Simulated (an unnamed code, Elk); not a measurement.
EuO: computed DOS

```cif
data_structure
_symmetry_space_group_name_H-M 'Fm-3m'
_symmetry_Int_Tables_number 225
_cell_length_a 5.1439
_cell_length_b 5.1439
_cell_length_c 5.1439
_cell_angle_alpha 90.000
_cell_angle_beta 90.000
_cell_angle_gamma 90.000
_cell_volume 136.11
loop_
_atom_site_label
_atom_site_type_symbol
_atom_site_symmetry_multiplicity
_atom_site_Wyckoff_symbol
_atom_site_fract_x
_atom_site_fract_y
_atom_site_fract_z
_atom_site_occupancy
Eu1 Eu 4 a 0.00000 0.00000 0.00000 1
O1 O 4 b 0.50000 0.00000 0.00000 1
```

The runs use the primitive cell with vectors (0.000, 2.572, 2.572), (2.572, 0.000, 2.572), (2.572, 2.572, 0.000) Å, to which the k mesh refers.

The structure is cubic, space group Fm-3m (No. 225). Conventional cell: a = 5.144 Å, b = 5.144 Å, c = 5.144 Å, α = 90.00°, β = 90.00°, γ = 90.00°. Eu (site symmetry m-3m) has 6 O at 2.57 Å as nearest neighbours. O (site symmetry m-3m) is surrounded by 6 Eu at 2.57 Å.

The geometry is COD entry 9008633, unchecked; take it as a test cell.

Semilocal functionals without a Hubbard term describe localised f shells poorly; where the shell is localised, the real material differs.

Runs of this kind can end on a higher state of the open shell or of the magnetic order, so this needn't be the ground state of the method.

No spin–orbit coupling, which matters for the heavy atoms here.

The calculation used DFT, PBE, all-electron APW+lo, Dirac cores, scalar-relativistic bands in Elk 11.2.3 with local patches.

Sampling and basis: a Γ-centred 10×10×10 k mesh, Fermi–Dirac smearing of 0.0816 eV, R·Kmax = 8 on the mean sphere radius, lmax = 10, spin-polarised from start moments Eu1 up, ending with a cell moment of 6.99 μB; the unnamed code's LAPW agrees with Elk's plain run of this crystal in finding no gap and within 0.2 μB a magnetic atom in the moment (where the two part, Elk's levels and gaps are left out).

States per eV and cell, averaged over 0.6 eV, from -6.1 to 6.4 eV, with energies (bin centres) from the Fermi level; empty bins are left out. The partial columns, the largest 4 alone, are parts inside the muffin-tin spheres by angular momentum, or the part between the spheres (interstitial), summed over atoms of an element and both spins.

```json
{"E (eV)": "-5.9", "spin-up": "0.15", "spin-down": "0.02", "Eu f": "0.00", "interstitial": "0.06", "Eu d": "0.01", "O p": "0.08"}
{"E (eV)": "-5.3", "spin-up": "0.85", "spin-down": "0.60", "Eu f": "0.01", "interstitial": "0.48", "Eu d": "0.08", "O p": "0.79"}
{"E (eV)": "-4.8", "spin-up": "1.59", "spin-down": "1.55", "Eu f": "0.04", "interstitial": "0.85", "Eu d": "0.22", "O p": "1.93"}
{"E (eV)": "-4.2", "spin-up": "2.36", "spin-down": "2.36", "Eu f": "0.10", "interstitial": "1.14", "Eu d": "0.22", "O p": "3.07"}
{"E (eV)": "-3.6", "spin-up": "0.24", "spin-down": "0.66", "Eu f": "0.03", "interstitial": "0.20", "Eu d": "0.02", "O p": "0.61"}
{"E (eV)": "-1.3", "spin-up": "0.16", "spin-down": "0.00", "Eu f": "0.10", "interstitial": "0.04", "Eu d": "0.03", "O p": "0.00"}
{"E (eV)": "-0.7", "spin-up": "7.66", "spin-down": "0.00", "Eu f": "7.21", "interstitial": "0.28", "Eu d": "0.12", "O p": "0.03"}
{"E (eV)": "-0.1", "spin-up": "4.38", "spin-down": "0.01", "Eu f": "4.21", "interstitial": "0.09", "Eu d": "0.04", "O p": "0.05"}
{"E (eV)": "0.5", "spin-up": "0.28", "spin-down": "0.12", "Eu f": "0.10", "interstitial": "0.14", "Eu d": "0.12", "O p": "0.03"}
{"E (eV)": "1.0", "spin-up": "0.43", "spin-down": "0.24", "Eu f": "0.09", "interstitial": "0.27", "Eu d": "0.23", "O p": "0.05"}
{"E (eV)": "1.6", "spin-up": "0.71", "spin-down": "0.44", "Eu f": "0.11", "interstitial": "0.46", "Eu d": "0.41", "O p": "0.12"}
{"E (eV)": "2.2", "spin-up": "0.61", "spin-down": "0.69", "Eu f": "0.12", "interstitial": "0.53", "Eu d": "0.43", "O p": "0.15"}
{"E (eV)": "2.8", "spin-up": "0.80", "spin-down": "0.57", "Eu f": "0.13", "interstitial": "0.55", "Eu d": "0.42", "O p": "0.15"}
{"E (eV)": "3.3", "spin-up": "0.84", "spin-down": "1.34", "Eu f": "0.56", "interstitial": "0.72", "Eu d": "0.58", "O p": "0.17"}
{"E (eV)": "3.9", "spin-up": "0.55", "spin-down": "5.52", "Eu f": "4.89", "interstitial": "0.53", "Eu d": "0.50", "O p": "0.09"}
{"E (eV)": "4.5", "spin-up": "1.25", "spin-down": "5.95", "Eu f": "5.35", "interstitial": "0.59", "Eu d": "0.98", "O p": "0.16"}
{"E (eV)": "5.1", "spin-up": "0.99", "spin-down": "1.27", "Eu f": "0.55", "interstitial": "0.51", "Eu d": "0.97", "O p": "0.12"}
{"E (eV)": "5.7", "spin-up": "0.64", "spin-down": "1.22", "Eu f": "0.13", "interstitial": "0.45", "Eu d": "1.09", "O p": "0.11"}
{"E (eV)": "6.2", "spin-up": "0.68", "spin-down": "1.04", "Eu f": "0.08", "interstitial": "0.40", "Eu d": "1.05", "O p": "0.12"}
```

Problem. Which of the resolved shells contributes most within 0.3 eV of the Fermi level?

Solution. Eu f, with 88 % of all states there; Eu d follows with 4 %.

Problem. Where is the centre of the filled Eu f states between -15 eV and the top of the filled states?

Solution. -0.56 eV from the Fermi level.

Wall-clock with 2 atoms in the input: unnamed code, 1.7 min, on one thread (processor not recorded). Time covers all that its run computed. The unnamed code was a development build.
